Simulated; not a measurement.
Runs of the program on InGaP2. Symmetry: R3m, No. 160, trigonal system. Conventional cell: a = 4.055 Å, b = 4.055 Å, c = 19.903 Å, α = 90.00°, β = 90.00°, γ = 120.00°. In (site symmetry 3m) has 4 P at 2.52 to 2.58 Å as nearest neighbours. Ga (site symmetry 3m) is surrounded by 4 P at 2.38 to 2.45 Å. Around P (site symmetry 3m) lie 3 Ga at 2.45 Å and 1 In at 2.58 Å. Around P (site symmetry 3m) lie 1 Ga at 2.38 Å and 3 In at 2.52 Å. The cell comes from a database or a generator and needn't be the stable form of this composition.

```csv
task,level,cutoff (eV),gap on the mesh (eV),pressure (GPa),V0 of scaled cells (Å³/atom),B0 (GPa),largest force (eV/Å)
equation of state,r2SCAN,-,-,-,22.99,76,-
equation of state,PBEsol,-,-,-,(a),(d),-
band structure,r2SCAN,249,0.95,-1.9,-,-,0.05
band structure,LDA,250,(b),-4.4,-,-,0.07
band structure,PBE,249,(c),0.1,-,-,0.06
```

Alike in all rows: potentials or basis all-electron LAPW, scalar-relativistic; no spin polarisation; cell as given; k mesh 8 × 8 × 8; smearing fermi-dirac 0.05 eV; basis error allowed 0.002 eV/atom.

Task: Fill in the values left out.

Result: (a) 22.73; (b) 0.36; (c) 0.55; (d) 74.

Caveats: spin-orbit coupling is left out, which moves the levels of the heavy elements (some runs); the cell was scaled at fixed shape and fractional positions, which overstates the stiffness of a crystal with free parameters, most of all of layers and chains (some runs).

A k mesh can miss the band edges, and the runs leave out spin-orbit coupling on Ga, In.

Wall times with 4 atoms in the input: LDA band structure, 50 s; PBE band structure, 61 s; r2SCAN band structure, 61 s; PBEsol equation of state, 6.5 min; r2SCAN equation of state, 6.7 min. They ran on 2 threads of Intel Xeon at 2.7 GHz. This isn't a like-for-like benchmark. The hosts were shared with other jobs. The program was a development build.
